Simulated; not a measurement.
Here is a calculation.

input.yaml

```yaml
crystal:
  lattice:
    - [4.61507137, 0.0, 0.0]
    - [0.0, 2.9551944, 0.0]
    - [0.0, 0.0, 4.947513]
  atoms:
    - { symbol: Au, position: [0.75, 0.5, 0.67588952] }
    - { symbol: Au, position: [0.25, 0.5, 0.32411048] }
    - { symbol: Ti, position: [0.75, 0.0, 0.17980949] }
    - { symbol: Ti, position: [0.25, 0.0, 0.82019051] }
hamiltonian:
  xc: pbesol
  pseudopotentials: { kind: paw }
kpoints:
  mp_grid: { grid: [6, 9, 6] }
  band_path:
    path:
      - [[0.0, 0.0, 0.0], [0.0, -0.5, 0.0], [-0.5, -0.5, 0.0], [-0.5, 0.0, 0.0], [0.0, 0.0, 0.0], [0.0, 0.0, -0.5], [0.0, -0.5, -0.5], [-0.5, -0.5, -0.5], [-0.5, 0.0, -0.5], [0.0, 0.0, -0.5]]
      - [[-0.5, 0.0, 0.0], [-0.5, 0.0, -0.5]]
      - [[0.0, -0.5, -0.5], [0.0, -0.5, 0.0]]
      - [[-0.5, -0.5, 0.0], [-0.5, -0.5, -0.5]]
    npoints: 14
scf:
  occupations: { method: fermi_dirac, width: 0.05 }
  n_extra_bands: 10
output:
  forces: true
  stress: true
  eigenvalues: true
  fatbands: false
```

Potentials or basis: built-in PAW.

The run is started by

```bash
$ dft run input.yaml --threads 2 --pin off --max-ram 5632MiB --backend cpu --events-out ev --progress --plain --runs-dir out
```

What does it give for the pressure?

-5.9 GPa.

Predict the band gap on the k mesh.

none (metal or under the smearing width).

Stress tensor (GPa, compression positive):
```
-4.89  0.00  0.00
 0.00 -7.97  0.00
 0.00  0.00 -4.88
```

Caveat: spin-orbit coupling is left out, which moves the levels of the heavy elements; the PAW data sets come from PBE, with cores solved anew for the run's functional, which leaves a small shift of forces and pressure.

The PBEsol band structure behind this (4 atoms in its input) took 9.5 s of wall time on 2 threads of Intel Xeon Platinum 8259CL (Skylake/Cascade Lake), with a peak memory of 0.53 GiB. The host was shared, so the time is rough. The program was a development build.
